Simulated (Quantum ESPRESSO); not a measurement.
# MnRh (Pm-3m) in Quantum ESPRESSO: notebook, part 2 of 3

Quantum ESPRESSO 7.5. The steps go on from the part before.

## (4) Relaxation of cell and atoms, PBEsol, collinear spin, ferromagnetic start, target pressure 5 GPa, at which the enthalpy is minimised

The input, pw.in:

```
&CONTROL
  calculation = 'vc-relax'
  prefix = 'pwscf'
  outdir = './tmp'
  pseudo_dir = './pseudo'
  tprnfor = .true.
  tstress = .true.
  disk_io = 'low'
  nstep = 40
  forc_conv_thr = 0.0004
  etot_conv_thr = 1d-05
/
&SYSTEM
  ibrav = 0
  nat = 2
  ntyp = 2
  ecutwfc = 52
  ecutrho = 414
  nbnd = 25
  occupations = 'smearing'
  smearing = 'fd'
  degauss = 0.00367493
  nspin = 2
  starting_magnetization(1) = 0.04
  starting_magnetization(2) = 0.2667
/
&ELECTRONS
  conv_thr = 4d-10
  electron_maxstep = 120
  mixing_beta = 0.3
/
&IONS
  ion_dynamics = 'bfgs'
/
&CELL
  cell_dynamics = 'bfgs'
  press = 50
  press_conv_thr = 0.3
/
ATOMIC_SPECIES
Rh   102.9055 rh_pbesol_v1.4.uspp.F.UPF
Mn    54.9380 mn_pbesol_v1.5.uspp.F.UPF
CELL_PARAMETERS bohr
   5.7523263234    0.0000000000    0.0000000000
   0.0000000000    5.7523263234    0.0000000000
   0.0000000000    0.0000000000    5.7523263234
ATOMIC_POSITIONS bohr
Rh     2.8761631617    2.8761631617    2.8761631617
Mn     0.0000000000    0.0000000000    0.0000000000
K_POINTS automatic
9 9 9 0 0 0
```

On the command line:

```sh
> OMP_NUM_THREADS=1 mpirun -n 2 pw.x -nk 2 -in pw.in > pw.out
```

It took 88 s on 2 MPI ranks of Arm Neoverse V1, shared host; peak memory 0.28 GiB.

Results (log left out):

```yaml
Free_energy: -5200.8252 eV
Relaxed_volume: 13.06 Å³/atom
Relaxed_cell: a = 2.967 Å, b = 2.967 Å, c = 2.967 Å, α = 90.00°, β = 90.00°, γ = 90.00°
Space_group_after_relaxing_to_0.05_Å: Pm-3m (No. 221)
Energy_change_on_relaxing_the_enthalpy_is_what_falls: -20.0 meV/atom
Ionic_steps: 3
Pressure_after_relaxing: 4.9 GPa
Band_gap_on_the_k_mesh: none (metal or under the smearing width)
Net_moment: 4.02 μB per cell
Absolute_moment: 4.06 μB per cell
Site_moments: Rh +0.56; Mn +3.33 μB
Valence_electrons_inside_the_program's_atomic_spheres: Rh 12.90; Mn 13.44
```

Step by step:
```tsv
step	energy change (eV)	largest force (eV/Å)	pressure (GPa)	volume (Å³)
1	0.0000	0.0000	-9.98	28.21
2	-0.0397	0.0000	5.07	26.11
3	-0.0400	0.0000	5.00	26.12
```

Final structure:
```
Rh Mn
1.0
     2.96688    0.00000    0.00000
     0.00000    2.96688    0.00000
     0.00000    0.00000    2.96688
Rh Mn
1 1
Direct
  0.50000 0.50000 0.50000
  0.00000 0.00000 0.00000
```

Levels at points of the mesh, in eV from the Fermi level:
Spin up:
```csv
k point,band 13,band 14,band 15,band 16,band 17,band 18,band 19,band 20,band 21,band 22
"(0.00, 0.00, 0.00)",-2.91,-1.14,-1.14,0.34,0.34,0.34,8.90,8.90,8.90,16.49
```
Spin down:
| k point | band 9 | band 10 | band 11 | band 12 | band 13 | band 14 | band 15 | band 16 | band 17 | band 18 |
| --- | --- | --- | --- | --- | --- | --- | --- | --- | --- | --- |
| (0.00, 0.00, 0.00) | -4.84 | -4.84 | -1.71 | -1.71 | -1.71 | 1.52 | 1.52 | 2.64 | 2.64 | 2.64 |

## (5) Relaxation of cell and atoms, PBEsol, collinear spin, ferromagnetic start, target pressure 10 GPa, at which the enthalpy is minimised

pw.in, as its differences from that of step 4:

```diff
@@ -36,3 +36,3 @@
   cell_dynamics = 'bfgs'
-  press = 50
+  press = 100
   press_conv_thr = 0.3
```

Potentials or basis: GBRV 1.5 PBEsol.

On the command line:

```sh
> OMP_NUM_THREADS=1 mpirun -n 2 pw.x -nk 2 -in pw.in > pw.out
```

pw.out:

```text
This program is part of the open-source Quantum ESPRESSO suite
     for quantum simulation of materials; please cite
         "P. Giannozzi et al., J. Phys.:Condens. Matter 21 395502 (2009);
         "P. Giannozzi et al., J. Phys.:Condens. Matter 29 465901 (2017);
         "P. Giannozzi et al., J. Chem. Phys. 152 154105 (2020);
     in publications or presentations arising from this work. More details at

     Message from routine setup:
     using ibrav=0 with symmetry is DISCOURAGED, use correct ibrav instead

     K-points division:     npool     =       2
     Subspace diagonalization in iterative solution of the eigenvalue problem:
     a serial algorithm will be used

     G-vector sticks info
     --------------------
     sticks:   dense  smooth     PW     G-vecs:    dense   smooth      PW
     Sum        1093     553    177                27081     9771    1743

     Using Slab Decomposition

     bravais-lattice index     =            0
     lattice parameter (alat)  =       5.7523  a.u.
     unit-cell volume          =     190.3402 (a.u.)^3
     number of atoms/cell      =            2
     number of atomic types    =            2
     number of electrons       =        30.00
     number of Kohn-Sham states=           25
     kinetic-energy cutoff     =      52.0000  Ry
     charge density cutoff     =     414.0000  Ry
     scf convergence threshold =      4.0E-10
     mixing beta               =       0.3000
     number of iterations used =            8  plain     mixing
     energy convergence thresh.=      1.0E-05
     force convergence thresh. =      4.0E-04
     press convergence thresh. =      3.0E-01
     Exchange-correlation= SLA  PW   PSX  PSC
                           (   1   4  10   8   0   0   0)
     nstep                     =           40

     celldm(1)=   5.752326  celldm(2)=   0.000000  celldm(3)=   0.000000
     celldm(4)=   0.000000  celldm(5)=   0.000000  celldm(6)=   0.000000

     crystal axes: (cart. coord. in units of alat)
               a(1) = (   1.000000   0.000000   0.000000 )
               a(2) = (   0.000000   1.000000   0.000000 )
               a(3) = (   0.000000   0.000000   1.000000 )

     reciprocal axes: (cart. coord. in units 2 pi/alat)
               b(1) = (  1.000000  0.000000  0.000000 )
               b(2) = (  0.000000  1.000000  0.000000 )
               b(3) = (  0.000000  0.000000  1.000000 )

     PseudoPot. # 1 for Rh read from file:
     rh_pbesol_v1.4.uspp.F.UPF
     Pseudo is Ultrasoft + core correction, Zval = 15.0
     Generated by new atomic code, or converted to UPF format
     Using radial grid of  969 points,  7 beta functions with:
                l(1) =   0
                l(2) =   0
                l(3) =   1
                l(4) =   1
                l(5) =   2
                l(6) =   2
                l(7) =   2
     Q(r) pseudized with  8 coefficients,  rinner =    1.200   1.200   1.200
                                                       1.200   1.200

     PseudoPot. # 2 for Mn read from file:
     mn_pbesol_v1.5.uspp.F.UPF
     Pseudo is Ultrasoft + core correction, Zval = 15.0
     Generated by new atomic code, or converted to UPF format
     Using radial grid of  859 points,  6 beta functions with:
                l(1) =   0
                l(2) =   0
                l(3) =   1
                l(4) =   1
                l(5) =   2
                l(6) =   2
     Q(r) pseudized with  8 coefficients,  rinner =    0.950   0.950   0.950
                                                       0.950   0.950

     atomic species   valence    mass     pseudopotential
     Rh               15.00   102.90550     Rh( 1.00)
     Mn               15.00    54.93800     Mn( 1.00)

     Starting magnetic structure
     atomic species   magnetization
     Rh              0.040
     Mn              0.267

     48 Sym. Ops., with inversion, found

   Cartesian axes

     site n.     atom                  positions (alat units)
         1        Rh     tau(   1) = (   0.5000000   0.5000000   0.5000000  )
         2        Mn     tau(   2) = (   0.0000000   0.0000000   0.0000000  )

     number of k points=    35  Fermi-Dirac smearing, width (Ry)=  0.0037
                       cart. coord. in units 2pi/alat
        k(    1) = (   0.0000000   0.0000000   0.0000000), wk =   0.0013717
[... 2823 lines left out ...]

     bfgs converged in   4 scf cycles and   3 bfgs steps
     (criteria: energy <  1.0E-05 Ry, force <  4.0E-04 Ry/Bohr, cell <  3.0E-01 kbar)

     End of BFGS Geometry Optimization

     Final enthalpy           =    -382.1345353529 Ry

Begin final coordinates
     new unit-cell volume =    172.52940 a.u.^3 (    25.56622 Ang^3 )
     density =     10.25202 g/cm^3

CELL_PARAMETERS (bohr)
   5.566997591   0.000000000   0.000000000
   0.000000000   5.566997591   0.000000000
   0.000000000   0.000000000   5.566997591

ATOMIC_POSITIONS (bohr)
Rh               2.7834987953        2.7834987953        2.7834987953
Mn               0.0000000000        0.0000000000        0.0000000000
End final coordinates

     Final scf calculation at the relaxed structure.
     The G-vectors are recalculated for the final unit cell
     Results may differ from those at the preceding step.

     G-vector sticks info
     --------------------
     sticks:   dense  smooth     PW     G-vecs:    dense   smooth      PW
     Sum        1009     509    161                24405     8733    1551

     Using Slab Decomposition

     bravais-lattice index     =            0
     lattice parameter (alat)  =       5.7523  a.u.
     unit-cell volume          =     172.5294 (a.u.)^3
     number of atoms/cell      =            2
     number of atomic types    =            2
     number of electrons       =        30.00
     number of Kohn-Sham states=           25
     kinetic-energy cutoff     =      52.0000  Ry
     charge density cutoff     =     414.0000  Ry
     scf convergence threshold =      4.0E-12
     mixing beta               =       0.3000
     number of iterations used =            8  plain     mixing
     press convergence thresh. =      3.0E-01
     Exchange-correlation= SLA  PW   PSX  PSC
                           (   1   4  10   8   0   0   0)

     celldm(1)=   5.752326  celldm(2)=   0.000000  celldm(3)=   0.000000
     celldm(4)=   0.000000  celldm(5)=   0.000000  celldm(6)=   0.000000

     crystal axes: (cart. coord. in units of alat)
               a(1) = (   0.967782   0.000000   0.000000 )
               a(2) = (   0.000000   0.967782   0.000000 )
               a(3) = (   0.000000   0.000000   0.967782 )

     reciprocal axes: (cart. coord. in units 2 pi/alat)
               b(1) = (  1.033291  0.000000  0.000000 )
               b(2) = (  0.000000  1.033291  0.000000 )
               b(3) = (  0.000000  0.000000  1.033291 )

     PseudoPot. # 1 for Rh read from file:
     rh_pbesol_v1.4.uspp.F.UPF
     Pseudo is Ultrasoft + core correction, Zval = 15.0
     Generated by new atomic code, or converted to UPF format
     Using radial grid of  969 points,  7 beta functions with:
                l(1) =   0
                l(2) =   0
                l(3) =   1
                l(4) =   1
                l(5) =   2
                l(6) =   2
                l(7) =   2
     Q(r) pseudized with  8 coefficients,  rinner =    1.200   1.200   1.200
                                                       1.200   1.200

     PseudoPot. # 2 for Mn read from file:
     mn_pbesol_v1.5.uspp.F.UPF
     Pseudo is Ultrasoft + core correction, Zval = 15.0
     Generated by new atomic code, or converted to UPF format
     Using radial grid of  859 points,  6 beta functions with:
                l(1) =   0
                l(2) =   0
                l(3) =   1
                l(4) =   1
                l(5) =   2
                l(6) =   2
     Q(r) pseudized with  8 coefficients,  rinner =    0.950   0.950   0.950
                                                       0.950   0.950

     atomic species   valence    mass     pseudopotential
     Rh               15.00   102.90550     Rh( 1.00)
     Mn               15.00    54.93800     Mn( 1.00)

     Starting magnetic structure
     atomic species   magnetization
     Rh              0.044
     Mn              0.244

     48 Sym. Ops., with inversion, found

   Cartesian axes

     site n.     atom                  positions (alat units)
         1        Rh     tau(   1) = (   0.4838910   0.4838910   0.4838910  )
         2        Mn     tau(   2) = (   0.0000000   0.0000000   0.0000000  )

     number of k points=    35  Fermi-Dirac smearing, width (Ry)=  0.0037
                       cart. coord. in units 2pi/alat
        k(    1) = (   0.0000000   0.0000000   0.0000000), wk =   0.0013717
        k(    2) = (   0.0000000   0.0000000   0.1148101), wk =   0.0082305
        k(    3) = (   0.0000000   0.0000000   0.2296201), wk =   0.0082305
        k(    4) = (   0.0000000   0.0000000   0.3444302), wk =   0.0082305
        k(    5) = (   0.0000000   0.0000000   0.4592403), wk =   0.0082305
        k(    6) = (   0.0000000   0.1148101   0.1148101), wk =   0.0164609
[... 27 lines left out ...]
        k(   34) = (   0.3444302   0.4592403   0.4592403), wk =   0.0329218
        k(   35) = (   0.4592403   0.4592403   0.4592403), wk =   0.0109739

     Dense  grid:    24405 G-vectors     FFT dimensions: (  40,  40,  40)

     Smooth grid:     8733 G-vectors     FFT dimensions: (  25,  25,  25)

     Check: negative core charge=   -0.000022
     Generating pointlists ...

     Initial potential from superposition of free atoms

     starting charge      28.9998, renormalised to      30.0000

     negative rho (up, down):  2.775E-02 2.549E-02
     Starting wfcs are   25 randomized atomic wfcs

     Self-consistent Calculation

     iteration #  1     ecut=    52.00 Ry     beta= 0.30
     Davidson diagonalization with overlap
     c_bands:  1 eigenvalues not converged
     ethr =  1.00E-06,  avg # of iterations = 12.7

     negative rho (up, down):  2.746E-02 2.671E-02

     total energy              =    -381.94559016 Ry
     estimated scf accuracy    <       1.77251218 Ry
[... 707 lines left out ...]
     negative rho (up, down):  2.609E-02 2.908E-02
          total   stress  (Ry/bohr**3)                   (kbar)     P=       99.12
   0.00067383   0.00000000   0.00000000           99.12        0.00        0.00
   0.00000000   0.00067383   0.00000000            0.00       99.12        0.00
   0.00000000   0.00000000   0.00067383            0.00        0.00       99.12

=------------------------------------------------------------------------------=
   JOB DONE.
=------------------------------------------------------------------------------=
```

It took 1.9 min on 2 MPI ranks of Arm Neoverse V1, shared host; peak memory 0.34 GiB.

What came out:

* Free energy: -5200.7994 eV
* Relaxed volume: 12.78 Å³/atom
* Relaxed cell: a = 2.946 Å, b = 2.946 Å, c = 2.946 Å, α = 90.00°, β = 90.00°, γ = 90.00°
* Space group after relaxing (to 0.05 Å): Pm-3m (No. 221)
* Energy change on relaxing (the enthalpy is what falls): -7.2 meV/atom
* Ionic steps: 4
* Pressure after relaxing: 9.9 GPa
* Band gap on the k mesh: none (metal or under the smearing width)
* Net moment: 3.98 μB per cell
* Absolute moment: 4.02 μB per cell
* Site moments: Rh +0.57; Mn +3.28 μB
* Valence electrons inside the program's atomic spheres: Rh 12.85; Mn 13.42

The path:
```csv
step,energy change (eV),largest force (eV/Å),pressure (GPa),volume (Å³)
1,0.0000,0.0000,-9.98,28.21
2,-0.0053,0.0000,11.33,25.43
3,-0.0157,0.0000,9.80,25.59
4,-0.0144,0.0000,10.00,25.57
```

Final structure:
```
Rh Mn
1.0
     2.94593    0.00000    0.00000
     0.00000    2.94593    0.00000
     0.00000    0.00000    2.94593
Rh Mn
1 1
Cartesian
  1.4730 1.4730 1.4730
  0.0000 0.0000 0.0000
```

Levels at points of the mesh, in eV from the Fermi level:
Spin up:
```csv
k point,band 15,band 16,band 17,band 18,band 19,band 20
"(0.00, 0.00, 0.00)",-1.15,0.36,0.36,0.36,9.02,9.02
```
Spin down:
```csv
k point,band 11,band 12,band 13,band 14,band 15,band 16
"(0.00, 0.00, 0.00)",-1.80,-1.80,-1.80,1.48,1.48,2.64
```

## (6) Relaxation of cell and atoms, PBEsol, collinear spin, ferromagnetic start, target pressure 20 GPa, at which the enthalpy is minimised

pw.in, as its differences from that of step 5:

```diff
@@ -36,3 +36,3 @@
   cell_dynamics = 'bfgs'
-  press = 100
+  press = 200
   press_conv_thr = 0.3
```

Potentials or basis: GBRV 1.5 PBEsol.

On the command line:

```sh
> OMP_NUM_THREADS=1 mpirun -n 2 pw.x -nk 2 -in pw.in > pw.out
```

It took 2.3 min on 2 MPI ranks of Arm Neoverse V1, shared host; peak memory 0.32 GiB.

It converged, with:

```yaml
Free_energy: -5200.7144 eV
Relaxed_volume: 12.32 Å³/atom
Relaxed_cell: a = 2.910 Å, b = 2.910 Å, c = 2.910 Å, α = 90.00°, β = 90.00°, γ = 90.00°
Space_group_after_relaxing_to_0.05_Å: Pm-3m (No. 221)
Energy_change_on_relaxing_the_enthalpy_is_what_falls: +35.2 meV/atom
Ionic_steps: 5
Pressure_after_relaxing: 19.9 GPa
Band_gap_on_the_k_mesh: none (metal or under the smearing width)
Net_moment: 3.93 μB per cell
Absolute_moment: 3.96 μB per cell
Site_moments: Rh +0.59; Mn +3.19 μB
Valence_electrons_inside_the_program's_atomic_spheres: Rh 12.74; Mn 13.37
```

The path:
```csv
step,energy change (eV),largest force (eV/Å),pressure (GPa),volume (Å³)
1,0.0000,0.0000,-9.98,28.21
2,0.1487,0.0000,26.81,24.11
3,0.0549,0.0000,18.46,24.78
4,0.0700,0.0000,19.97,24.65
5,0.0703,0.0000,20.00,24.65
```

Final structure:
```yaml
crystal:
  lattice:
    - [2.91024, 0.00000, 0.00000]
    - [0.00000, 2.91024, 0.00000]
    - [0.00000, 0.00000, 2.91024]
  atoms:
    - { symbol: Rh, position: [0.50000, 0.50000, 0.50000] }
    - { symbol: Mn, position: [0.00000, 0.00000, 0.00000] }
```

Levels at points of the mesh, in eV from the Fermi level:
Spin up:
```tsv
k point	band 14	band 15	band 16	band 17	band 18	band 19	band 20	band 21
(0.00, 0.00, 0.00)	-1.18	-1.18	0.40	0.40	0.40	9.21	9.21	9.21
```
Spin down:
| k point | band 9 | band 10 | band 11 | band 12 | band 13 | band 14 | band 15 | band 16 | band 17 | band 18 |
| --- | --- | --- | --- | --- | --- | --- | --- | --- | --- | --- |
| (0.00, 0.00, 0.00) | -5.38 | -5.38 | -1.96 | -1.96 | -1.96 | 1.41 | 1.41 | 2.65 | 2.65 | 2.65 |

[end of part 2 of 3]
